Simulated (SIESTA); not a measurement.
# SiNi3: equation of state with LDA

SiNi3:

```
Ni Si
1.0
     3.54200    0.00000    0.00000
     0.00000    3.54200    0.00000
     0.00000    0.00000    3.54200
Ni Si
3 1
Direct
  0.50000 0.50000 0.00000
  0.50000 0.00000 0.50000
  0.00000 0.50000 0.50000
  0.00000 0.00000 0.00000
```

```yaml
Program: SIESTA 5.4.2
Task: equation of state
Functional: LDA
Potentials_or_basis: PseudoDojo 0.4 standard (LDA files)
Basis: DZP (energy shift 0.003 Ry; two zetas on semicore shells)
Grid_cutoff: 800 Ry
Energy_shift: 0.003 Ry
k_mesh: 6 × 6 × 6
Occupations: fermi-dirac, width 0.05 eV
Spin: collinear spin, ferromagnetic start
Starting_moments: "[1.0, 1.0, 1.0, 0.0] μB"
```

```
Equilibrium volume : 10.09 Å³/atom (rough: see the caveat)
Bulk modulus       : 247 GPa (rough)
```

Energy against volume, from the lowest point:
| volume (Å³/atom) | energy (meV/atom) |
| --- | --- |
| 10.443 | 0.00 |
| 10.665 | 13.98 |
| 10.887 | 33.82 |
| 11.109 | 58.53 |
| 11.331 | 87.97 |
| 11.554 | 121.49 |
| 11.776 | 158.66 |

All runs of the series together: 21 min on 1 thread of Arm Neoverse V2 (shared host).

Caveat: the minimum lies near or beyond the end of the volumes run; short orbitals over semicore shells can move pressures by several GPa; the basis of atomic orbitals isn't converged, which shifts pressures, moduli and gaps.
